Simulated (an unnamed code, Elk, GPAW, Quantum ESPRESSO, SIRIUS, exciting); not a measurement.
**One calculation of Hf, 6 ways**

```xyz
1
Lattice="0.0000 2.2200 2.2200 2.2200 0.0000 2.2200 2.2200 2.2200 0.0000" Properties=species:S:1:pos:R:3 pbc="T T T"
Hf    0.0000    0.0000    0.0000
```

This isn't the form of Hf at room conditions, which is hcp.

Alike in all runs: task equation of state; functional PBEsol; k mesh 10 × 10 × 10; occupations fermi-dirac, width 0.05 eV; no spin polarisation; no spin-orbit coupling.

| program and potentials | plane-wave cutoff (eV) | notes | equilibrium volume (Å³/atom) | bulk modulus (GPa) |
| --- | --- | --- | --- | --- |
| Quantum ESPRESSO, GBRV 1.5 PBEsol | 612 | - | 21.63 | 111.2 |
| Elk, all-electron APW+lo, large basis | - | - | 21.54 | 111.6 |
| unnamed code, all-electron LAPW, scalar-relativistic | - | - | 21.55 | 111.3 |
| exciting, all-electron LAPW+lo, shipped species files, valence relativity iora* | - | - | 21.52 | 110.8 |
| GPAW, PAW data sets generated for this functional | 600 | - | 21.64 | 112.1 |
| SIRIUS, PseudoDojo 0.4.1 PBEsol standard (scalar relativistic) | 807 | - | 21.62 | 111.4 |

The equilibrium volume spans 21.52 (exciting, all-electron LAPW+lo, shipped species files, valence relativity iora*) to 21.64 Å³/atom (GPAW, PAW data sets generated for this functional), with all-electron results at 21.52 to 21.55. The bulk modulus spans 110.8 (exciting, all-electron LAPW+lo, shipped species files, valence relativity iora*) to 112.1 GPa (GPAW, PAW data sets generated for this functional), with all-electron results at 110.8 to 111.6. For a metal such a mesh isn't converged, which the comparison doesn't need.

The functional is the same throughout but for its coding, so the spread measures potentials, basis and numerics; runs on potential files found faulty are left out.

Wall times, where recorded: PBEsol equation of state in the unnamed code, 33 s on one thread, on AMD EPYC 7R43 (Zen 3) or Arm Neoverse V2. Each time covers all that its run computed. The hosts were shared, and the unnamed code was a development build. Quantum ESPRESSO was version 7.5.
